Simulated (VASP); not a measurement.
Runs of VASP 6.6.1 on TePd. Symmetry: P6_3/mmc, No. 194, hexagonal system. Conventional cell: a = 4.181 Å, b = 4.181 Å, c = 5.736 Å, α = 90.00°, β = 90.00°, γ = 120.00°. Around Te (site symmetry -6m2) lie 6 Pd at 2.81 Å. Pd (site symmetry -3m) has 6 Te at 2.81 Å and 2 Pd at 2.87 Å as nearest neighbours. 

```csv
task,level,cell,k mesh,cutoff (eV),gap on the mesh (eV),pressure (GPa)
single point,PBE,"P6_3/mmc, 21.71 Å³/atom",12 × 12 × 4,520,none,1.5
single point,PBE,"P6_3/mmc, 22.06 Å³/atom",6 × 6 × 4,520,none,-0.2
relaxation of cell and atoms,PBE,relaxed,6 × 6 × 4,600,none,0.0
single point,r2SCAN,"P6_3/mmc, 21.71 Å³/atom",6 × 6 × 4,520,none,(a)
```

Alike in all rows: potentials or basis VASP PAW PBE potentials, release 64 (Te, Pd); no spin polarisation; smearing fermi-dirac 0.02 eV.

Problem. Fill in the values left out.

Solution. (a) 0.1.

Caveats: the PAW data sets were made with another functional, which shifts forces and pressure a little (some runs).

A k mesh can miss the band edges, and the runs leave out spin-orbit coupling on Pd, Te.

A gap of «none» marks a metal or a gap under the smearing width.

Wall-clock times with 4 atoms in the input: PBE single point (2 runs), 20 to 45 s each; r2SCAN single point, 69 s; PBE cell relaxation, 93 s. They ran on one MPI rank of Intel Xeon 6975P-C (Granite Rapids). Launch command: `mpirun -np 1 vasp_std > vasp.out`. This isn't a like-for-like benchmark. The hosts were shared with other jobs.
